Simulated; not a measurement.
Runs of the program on TaP. The structure is tetragonal, space group I4_1md (No. 109). The conventional cell has a = 3.325 Å, b = 3.325 Å, c = 11.401 Å, α = 90.00°, β = 90.00°, γ = 90.00°. Ta (site symmetry 2mm) has 6 P at 2.53 to 2.54 Å as nearest neighbours. P (site symmetry 2mm) has 6 Ta at 2.53 to 2.54 Å as nearest neighbours. The cell is a database's computed one.

| task | level | cell | k mesh | smearing | gap on the mesh (eV) | pressure (GPa) | relaxed volume (Å³/atom) |
| --- | --- | --- | --- | --- | --- | --- | --- |
| phonons | LDA | as given | 8 × 8 × 8 | fermi-dirac 0.05 eV | none | - | - |
| relaxation of cell and atoms | revPBE+D4 | relaxed | 11 × 11 × 11 | fermi-dirac 0.05 eV | - | 0.0 | (a) |
| phonons | PBE | as given | 8 × 8 × 8 | fermi-dirac 0.05 eV | none | - | - |
| single point | PBE | as given | 11 × 11 × 11 | gaussian 0.03 eV | none | 1.7 | - |
| relaxation of cell and atoms | revPBE+D3(BJ) | relaxed | 11 × 11 × 11 | fermi-dirac 0.05 eV | 0.01 | 0.0 | 15.15 |

Alike in all rows: potentials or basis built-in PAW; no spin polarisation; cutoff (eV) 420.

Fill in the values left out.

(a) 15.51.

Caveats: the PAW data sets come from PBE, with cores solved anew for the run's functional, which leaves a small shift of forces and pressure (some runs); the plane-wave basis is chosen anew once the cell has moved, so the energies of steps on either side of that aren't comparable (some runs); odd divisions of the mesh miss points on the zone boundary, where band edges often lie, so the gap on the mesh can be too wide (some runs); spin-orbit coupling is left out, which moves the levels of the heavy elements (some runs).

A k mesh can miss the band edges, and the runs leave out spin-orbit coupling on Ta.

A gap of «none» marks a metal or a gap under the smearing width.

Wall times: PBE single point (4 atoms), 3.8 s; revPBE+D4 cell relaxation (4 atoms), 17 s; revPBE+D3(BJ) cell relaxation (4 atoms), 25 s; PBE phonon run, 36 s; LDA phonon run, 48 s. They ran on 2 threads of AMD EPYC 9R45 (Zen 5) or Intel Xeon 6975P-C (Granite Rapids). Launch command: `dft run input.yaml --threads 2 --pin off --max-ram 5632MiB --backend cpu --events-out ev --progress --plain --runs-dir out`. Each time covers all that its run computed. The hosts were shared with other jobs. The program was a development build.
